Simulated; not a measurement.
Set up this calculation, as the native input.

```yaml
Task: single point
Functional: PBE
Potentials_or_basis: built-in PAW
Cutoff: "420 eV (not typed: the program's choice for these potentials)"
k_mesh: 7 × 7 × 5
Occupations: fermi-dirac, width 0.05 eV
Spin: no spin polarisation
```

The system is Te2Au.

```
CELL_PARAMETERS angstrom
3.59735 -2.20730 0.00000
3.59735 2.20730 0.00000
-0.00336 0.00000 5.07030
ATOMIC_POSITIONS crystal
Au 0.00752 0.00842 0.00588
Te 0.30793 0.31221 0.71215
Te 0.68630 0.69557 0.28575
```

The cell isn't the ideal one: atoms moved at random, drawn with an rms of 0.05 Å.

One way to write it, as run:

input.yaml

```yaml
crystal:
  lattice:
    - [3.59735, -2.2073, 0.0]
    - [3.59735, 2.2073, 0.0]
    - [-0.0033627501, 0.0, 5.0702988849]
  atoms:
    - { symbol: Au, position: [0.007522, 0.00842, 0.005879] }
    - { symbol: Te, position: [0.307933, 0.312211, 0.712149] }
    - { symbol: Te, position: [0.686302, 0.69557, 0.285751] }
hamiltonian:
  xc: pbe
  pseudopotentials: { kind: paw }
kpoints:
  mp_grid: { grid: [7, 7, 5] }
scf:
  occupations: { method: fermi_dirac, width: 0.05 }
output:
  forces: true
  stress: true
  eigenvalues: true
```

Potentials or basis: built-in PAW.

Command:

```console
$ dft run input.yaml --threads 2 --pin off --max-ram 5120MiB --backend cpu --events-out ev --progress --plain --runs-dir out
```

It gave:

* Pressure: 1.7 GPa
* Largest force: 0.497 eV/Å
* Band gap on the k mesh: none (metal or under the smearing width)

It took 11 s on 2 threads of Arm Neoverse V2, on a shared host, peak memory 0.48 GiB.
